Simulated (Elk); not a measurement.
## YbPb: computed DOS

```cif
data_structure
_symmetry_space_group_name_H-M 'P4/mmm'
_symmetry_Int_Tables_number 123
_cell_length_a 3.5649
_cell_length_b 3.5649
_cell_length_c 4.5820
_cell_angle_alpha 90.000
_cell_angle_beta 90.000
_cell_angle_gamma 90.000
_cell_volume 58.23
loop_
_atom_site_label
_atom_site_type_symbol
_atom_site_symmetry_multiplicity
_atom_site_Wyckoff_symbol
_atom_site_fract_x
_atom_site_fract_y
_atom_site_fract_z
_atom_site_occupancy
Yb1 Yb 1 d 0.50000 0.50000 0.50000 1
Pb1 Pb 1 a 0.00000 0.00000 0.00000 1
```

The runs use the primitive cell with vectors (3.565, 0.000, 0.000), (0.000, 3.565, 0.000), (0.000, 0.000, 4.582) Å, to which the k mesh refers.

Structure from Materials Project entry mp-2673 (possibly hypothetical), not relaxed further.

Semilocal functionals without a Hubbard term describe localised f shells poorly; where the shell is localised, the real material differs.

No spin–orbit coupling, which matters for the heavy atoms here.

These are results of DFT, PBE, all-electron APW+lo, Dirac cores, scalar-relativistic bands (Elk 11.2.3 with local patches), not measurements.

Sampling and basis: a Γ-centred 8×8×6 k mesh, Fermi–Dirac smearing of 0.0544 eV, R·Kmax = 8 on the mean sphere radius, lmax = 10, no spin polarisation; no run of a second program bears this one out, and levels, gaps and moments can depend on Elk's basis and start.

States per eV and cell, averaged over 0.4 eV, from -10.5 to 6.6 eV, with energies (bin centres) from the Fermi level; empty bins are left out. The partial columns, the largest 4 alone, are parts inside the muffin-tin spheres by angular momentum, or the part between the spheres (interstitial), summed over atoms of an element.

```
E (eV)  total   Yb f  interstitial  Yb d  Pb p
 -10.4   0.01   0.00          0.00  0.00  0.00
 -10.1   0.15   0.00          0.05  0.00  0.00
  -9.7   0.42   0.00          0.14  0.00  0.00
  -9.3   0.66   0.00          0.21  0.00  0.01
  -8.9   0.80   0.00          0.24  0.01  0.01
  -8.5   1.08   0.00          0.31  0.01  0.01
  -8.1   0.95   0.00          0.25  0.01  0.01
  -7.7   0.57   0.00          0.14  0.01  0.01
  -7.4   0.38   0.00          0.09  0.01  0.00
  -7.0   0.15   0.00          0.03  0.00  0.00
  -6.6   0.01   0.00          0.00  0.00  0.00
  -4.7   0.04   0.00          0.02  0.00  0.01
  -4.3   0.15   0.00          0.08  0.00  0.03
  -3.9   0.34   0.00          0.19  0.01  0.08
  -3.5   0.59   0.00          0.33  0.02  0.15
  -3.1   0.99   0.01          0.54  0.04  0.25
  -2.7   1.22   0.01          0.66  0.06  0.33
  -2.3   1.31   0.02          0.68  0.09  0.38
  -2.0   1.40   0.05          0.72  0.12  0.40
  -1.6   1.38   0.10          0.67  0.12  0.39
  -1.2   1.65   0.30          0.69  0.16  0.41
  -0.8   6.91   5.72          0.62  0.14  0.33
  -0.4  23.45  22.42          0.59  0.12  0.21
   0.0   7.57   6.72          0.41  0.14  0.20
   0.4   1.58   0.37          0.57  0.26  0.24
   0.7   1.63   0.13          0.71  0.44  0.20
   1.1   1.42   0.05          0.64  0.47  0.14
   1.5   1.09   0.03          0.49  0.30  0.12
   1.9   2.20   0.05          0.98  0.60  0.27
   2.3   1.66   0.03          0.70  0.50  0.23
   2.7   1.77   0.02          0.73  0.66  0.17
   3.1   2.66   0.04          1.11  1.03  0.19
   3.4   2.42   0.03          1.01  0.99  0.09
   3.8   1.80   0.02          0.69  0.84  0.04
   4.2   1.64   0.01          0.56  0.84  0.05
   4.6   1.82   0.01          0.57  0.98  0.07
   5.0   2.10   0.02          0.65  1.06  0.14
   5.4   1.63   0.02          0.53  0.73  0.15
   5.8   1.27   0.02          0.41  0.53  0.17
   6.1   1.72   0.03          0.53  0.68  0.33
   6.5   2.14   0.03          0.64  0.85  0.43
```

(1) Which of the resolved shells contributes most within 0.3 eV of the Fermi level?

(2) Where is the centre of the filled Yb f states between -15 eV and the top of the filled states?

Answers

(1) Yb f, with 83 % of all states there; Pb p follows with 4 %.

(2) -0.43 eV from the Fermi level.

The Elk run behind this (2 atoms in its input) took 99 s of wall time on one thread of Arm Neoverse V2. Command: `OMP_NUM_THREADS=1 elk`. The host was shared with other jobs.
